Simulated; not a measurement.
Wanted: the native input for a run.

```yaml
Task: relaxation of cell and atoms
Functional: HSE06
Potentials_or_basis: built-in PAW
Cutoff: "420 eV (not typed: the program's choice for these potentials)"
k_mesh: 5 × 5 × 4
Occupations: fermi-dirac, width 0.05 eV
Spin: no spin polarisation
```

The system is TiPd.

```
Pd Ti
1.0
     2.81471    0.00000    0.00000
     0.00000    2.81471    0.00000
     0.00000    0.00000    3.86576
Pd Ti
1 1
Direct
  0.50000 0.50000 0.50000
  0.00000 0.00000 0.00000
```

The cell comes from a database or a generator and needn't be the stable form of this composition.

These files were run (other wordings do the same):

input

```
crystal:
  lattice:
    - [2.81470904, 0.0, 0.0]
    - [0.0, 2.81470904, 0.0]
    - [0.0, 0.0, 3.86576424]
  atoms:
    - { symbol: Pd, position: [0.5, 0.5, 0.5] }
    - { symbol: Ti, position: [0.0, 0.0, 0.0] }
hamiltonian:
  xc: hse06
  pseudopotentials: { kind: paw }
kpoints:
  mp_grid: { grid: [5, 5, 4] }
scf:
  occupations: { method: fermi_dirac, width: 0.05 }
output:
  forces: true
  stress: true
  eigenvalues: true
relax:
  f_tol: 0.01
  max_steps: 40
  cell: { stress_tol: 0.05 }
```

It gave:

```
Relaxed volume                         : 15.19 Å³/atom
Relaxed cell                           : a = 2.795 Å, b = 2.795 Å, c = 3.890 Å, α = 90.00°, β = 90.00°, γ = 90.00°
Space group after relaxing (to 0.05 Å) : P4/mmm (No. 123)
Energy gained by relaxing              : 0.9 meV/atom
Ionic steps                            : 5
Pressure after relaxing                : 0.0 GPa
Band gap on the k mesh                 : none (metal or under the smearing width)
```

Caveat: the k mesh is coarse (spacing up to 0.45 Å⁻¹), so the values aren't converged, least of all with exact exchange; the plane-wave basis is chosen anew once the cell has moved, so the energies of steps on either side of that aren't comparable; the PAW data sets come from PBE, with cores solved anew for the run's functional, which leaves a small shift of forces and pressure.

It took 76 s on 1 × NVIDIA H100 80GB HBM3 with 2 threads of AMD EPYC 7R13 Processor (Zen 3) (shared host), peak memory 1.8 GiB.
